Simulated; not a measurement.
**GaP: what symmetry allows forces and stress to be**

```yaml
crystal:
  lattice:
    - [-0.05614, 2.78390, 2.91784]
    - [2.75596, 0.10574, 2.75596]
    - [2.91784, 2.78390, -0.05614]
  atoms:
    - { symbol: Ga, position: [0.99505, 0.99105, 0.99505] }
    - { symbol: P, position: [0.75495, 0.75895, 0.75495] }
```

All numbers below come from DFT PBEsol, scalar-relativistic, plane waves, PAW.

Settings: cutoff 420 eV, Γ-centred mesh 8×8×8 on the computed 2-atom cell, Gaussian smearing of 0.02 eV; no spin polarisation.

This distorted cell has space group Cm, with 2 operations.

**Question.** Without a calculation: in which directions can each atom feel a force?

**Answer.** A force must be left unchanged by every operation that keeps its atom in place, so it lies in the space that those operations leave fixed. Atoms that the group maps onto each other feel forces of one size.
```tsv
atom	site symmetry	operations at the site	equivalent to atom	allowed force (Cartesian)
Ga1	m	2	1	in the plane normal to (0.71, 0.00, -0.71)
P2	m	2	2	in the plane normal to (0.71, 0.00, -0.71)
```

That leaves 4 independent force components of 6, tied by 2 conditions that the forces sum to zero, so 2 remain. A relaxation in this cell that keeps the symmetry moves the atoms in these directions alone.

**Question.** And the stress tensor?

**Answer.** It must be invariant under the point group, which leaves 4 independent components: xx = zz, yz = xy.

**Question.** Do the computed values obey this?

**Answer.** Yes. Forces (eV/Å):
```
Ga1  0.527  0.784  0.527
P2  -0.527 -0.784 -0.527
```

Stress (GPa, compression positive, xx yy zz yz xz xy): -7.14 -4.17 -7.14 -0.90 5.20 -0.90. The program imposes the same operations on density, forces and stress, so this confirms the analysis and is no independent test of the calculation.

The PBEsol single point behind this (2 atoms in its input) took 16 s of wall time on one thread (processor not recorded). Command: `dft run input.yaml --threads 1 --pin off --max-ram 1331MiB --backend cpu --events-out ev --progress --plain --runs-dir out`. The program was a development build.
